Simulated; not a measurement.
# YCuTe2: the cost of one run

Program: an electronic-structure code. Level of theory: DFT PBE, scalar-relativistic, plane waves, PAW. These are calculated values, not measurements.

3 further runs of the same task are left out: 1 that didn't finish, 2 set aside as unsound or not needed.

## 1. The structure to begin with

It takes space group P3m1 (No. 156, trigonal). The conventional cell has a = 4.365 Å, b = 4.365 Å, c = 6.914 Å, α = 90.00°, β = 90.00°, γ = 120.00°. Around Y (site symmetry 3m) lie 6 Te at 3.04 to 3.16 Å. Around Cu (site symmetry 3m) lie 4 Te at 2.61 to 2.64 Å. Around Te (site symmetry 3m) lie 1 Cu at 2.64 Å and 3 Y at 3.04 Å. Te (site symmetry 3m) is surrounded by 3 Cu at 2.61 Å and 3 Y at 3.16 Å.

Structure file:

```cif
data_structure
_symmetry_space_group_name_H-M 'P3m1'
_symmetry_Int_Tables_number 156
_cell_length_a 4.3652
_cell_length_b 4.3652
_cell_length_c 6.9137
_cell_angle_alpha 90.000
_cell_angle_beta 90.000
_cell_angle_gamma 120.000
_cell_volume 114.09
loop_
_atom_site_label
_atom_site_type_symbol
_atom_site_symmetry_multiplicity
_atom_site_Wyckoff_symbol
_atom_site_fract_x
_atom_site_fract_y
_atom_site_fract_z
_atom_site_occupancy
Y1 Y 1 a 0.00000 0.00000 0.99075 1
Cu1 Cu 1 b 0.33333 0.66667 0.36364 1
Te1 Te 1 b 0.33333 0.66667 0.74523 1
Te2 Te 1 c 0.66667 0.33333 0.26638 1
```

It goes back to an entry of the Materials Project, which need not be the stable form.

It is the result of an earlier relaxation at this level (volume 28.52 Å³/atom; gap on the mesh: 0.62 eV).

## 2. Zero of energy

The reference gives a free energy of -24437.3503 eV, pressure -0.01 GPa, largest force 0.000 eV/Å and gap on the mesh 0.62 eV. It was computed beforehand with the settings of the runs below.

## 3. Next: freezing in a mode

Mode 12 of the phonon run on this cell, counted from the lowest, is frozen in: each atom moves by x times its row below, so x is the largest displacement.

```
atom     ux     uy      uz
  Y1  0.000  0.000   1.000
 Cu2  0.000  0.000   0.040
 Te3  0.000  0.000  -0.593
 Te4  0.000  0.000  -0.123
```

## 4. x = -0.200 Å

Contents of input.yaml:

```yaml
crystal:
  lattice:
    - [4.3651799599, 0.0, 0.0]
    - [-2.18258998, 3.7803567373, 0.0]
    - [0.0, 0.0, 6.9137325801]
  atoms:
    - { symbol: "Y", position: [0.0, 1.0, 0.9618213927] }
    - { symbol: Cu, position: [0.3333333333, 0.6666666667, 0.3624879987] }
    - { symbol: Te, position: [0.3333333333, 0.6666666667, 0.76238872] }
    - { symbol: Te, position: [0.6666666667, 0.3333333333, 0.2699535489] }
basis:
  ecutwfc: 420
kpoints:
  mp_grid: { grid: [9, 9, 4] }
hamiltonian:
  xc: pbe
scf:
  occupations: { method: gaussian, width: 0.05 }
output:
  forces: true
  stress: true
  eigenvalues: true
```

Started as:

```bash
dft run input.yaml --threads 2 --pin off --max-ram 5120MiB --backend cpu --events-out ev --progress --plain --runs-dir out
```

What time and memory should one allow on 2 threads of Intel Xeon 6975P-C (Granite Rapids), shared host?

About 4.2 s, with a peak of 0.53 GiB.
